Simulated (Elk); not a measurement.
Runs of Elk 11.2.3 (patched build) on InPd. Symmetry: Pm-3m, No. 221, cubic system. Conventional cell: a = 3.272 Å, b = 3.272 Å, c = 3.272 Å, α = 90.00°, β = 90.00°, γ = 90.00°. In (site symmetry m-3m) has 8 Pd at 2.83 Å as nearest neighbours. Pd (site symmetry m-3m) is surrounded by 8 In at 2.83 Å. The cell comes from a database or a generator and needn't be the stable form of this composition.

| task | level | cell | tasks | muffin-tin radii | lmaxo | tshift | gap on the mesh (eV) | V0 of scaled cells (Å³/atom) | B0 (GPa) |
| --- | --- | --- | --- | --- | --- | --- | --- | --- | --- |
| single point | PBEsol | as given | [0, 33, 43, 53] | Pd 2.51, In 2.51 bohr | 8 | no | none | - | - |
| single point | PBEsol | atoms moved at random, drawn with an rms of 0.05 Å | [0] | Pd 2.46, In 2.46 bohr | 10 | - | none | - | - |
| equation of state | LDA | as given | - | Pd 2.51, In 2.51 bohr | 8 | - | - | 16.61 | 156 |
| equation of state | PBEsol | as given | - | Pd 2.51, In 2.51 bohr | 8 | - | - | (a) | 139 |

Alike in all rows: potentials or basis APW+lo converged; no spin polarisation; k mesh 8 × 8 × 8; smearing fermi-dirac 0.05 eV; rgkmax 10.

**Question.** Fill in the values left out.

**Answer.** (a) 17.11.

Caveats: some core charge leaks from the spheres (some runs).

A k mesh can miss the band edges, and the runs leave out spin-orbit coupling on In, Pd.

A gap of «none» marks a metal or a gap under the smearing width.

Wall times with 2 atoms in the input: LDA equation of state, 4.4 min; PBEsol single point (3 runs), 48 s to 25 min each. They ran on 2 threads of Arm Neoverse V1. Launch command: `OMP_NUM_THREADS=2 elk`. This isn't a like-for-like benchmark. The hosts were shared with other jobs.
